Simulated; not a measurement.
Write a Python script for the Python package of the program (0.2.0) that makes a reaction energy of KCdF3 from KF and CdF2. Level of theory (first run): PBEsol, PAW, cutoff 510 eV, 5×5×5 k-points, fixed occupations.

`reaction_kcdf3.py`
```python
'''Reaction energy of KCdF3 from KF and CdF2, after relaxing cells and atoms.'''

from collections import Counter
import warnings

import dft as az
import numpy as np
from pymatgen.analysis.reaction_calculator import ComputedReaction
from pymatgen.entries.computed_entries import ComputedEntry

PHASES = {
    'KCdF3 Pm-3m': (
        [[4.382089, 0.0, 0.0], [0.0, 4.382089, 0.0], [0.0, 0.0, 4.382089]],
        [
            ('K', [0.0, 0.0, 0.0]),
            ('Cd', [0.5, 0.5, 0.5]),
            ('F', [0.0, 0.5, 0.5]),
            ('F', [0.5, 0.0, 0.5]),
            ('F', [0.5, 0.5, 0.0]),
        ],
    ),
    'KF Fm-3m': (
        [[0.0, 2.67185, 2.67185], [2.67185, 0.0, 2.67185], [2.67185, 2.67185, 0.0]],
        [
            ('K', [0.0, 0.0, 0.0]),
            ('F', [0.5, 0.5, 0.5]),
        ],
    ),
    'CdF2 Fm-3m': (
        [[0.0, 2.694, 2.694], [2.694, 0.0, 2.694], [2.694, 2.694, 0.0]],
        [
            ('Cd', [0.0, 0.0, 0.0]),
            ('F', [0.25, 0.25, 0.25]),
            ('F', [0.75, 0.75, 0.75]),
        ],
    ),
}


def build(vectors, sites):
    crystal = az.Crystal(lattice=az.Lattice.of(vectors))
    for symbol, position in sites:
        crystal = crystal.atom(symbol, position)
    return crystal


def run_phase(name, crystal):
    calc = (
        crystal.calculation()
        .functional('pbesol')
        .basis(510)
        .kpoints(spacing=0.3)
        .occupations('fixed')
        .stress()
    )
    calc = calc.relax(force_tolerance=0.01, max_steps=40, cell=True)
    return calc.run(threads=1)


def counts(outcome):
    return Counter(site.symbol for site in outcome.lattice.sites)


def volume_per_atom(outcome):
    return abs(np.linalg.det(outcome.lattice.cell_ang)) / len(outcome.lattice.sites)

warnings.simplefilter('ignore', az.DeckWarning)

phases = {name: build(*cell) for name, cell in PHASES.items()}

done = {name: run_phase(name, crystal) for name, crystal in phases.items()}

entry = {name: ComputedEntry(dict(counts(o)), o.report['energy_sigma0_ev']) for name, o in done.items()}
reaction = ComputedReaction([entry['KF Fm-3m'], entry['CdF2 Fm-3m']], [entry['KCdF3 Pm-3m']])
reaction.normalize_to(entry['KCdF3 Pm-3m'].composition.reduced_composition)
print(reaction)
print('energy per formula unit of the product:', round(reaction.calculated_reaction_energy, 4), 'eV')
for name, o in done.items():
    print(f'  {name:18s} {volume_per_atom(o):7.3f} A^3/atom')
```

Output of `python reaction_kcdf3.py`:
```text
KF + CdF2 -> KCdF3
energy per formula unit of the product: -0.0688 eV
  KCdF3 Pm-3m         16.861 A^3/atom
  KF Fm-3m            18.700 A^3/atom
  CdF2 Fm-3m          13.007 A^3/atom
```

What to keep in mind:
- The cells come from databases of deposited and of computed structures, and not all need be stable phases.
- The reactants and the product are the structures named, not necessarily the lowest of each compound, so sign and change of volume hang on that choice. A semilocal functional's error on such energies is often 0.05 to 0.1 eV an atom, and 0.1 to 0.3 eV against gases such as O2 or F2.
- Run time: 10 s on 1 thread of Arm Neoverse V2 (shared host), peak memory 0.55 GiB.
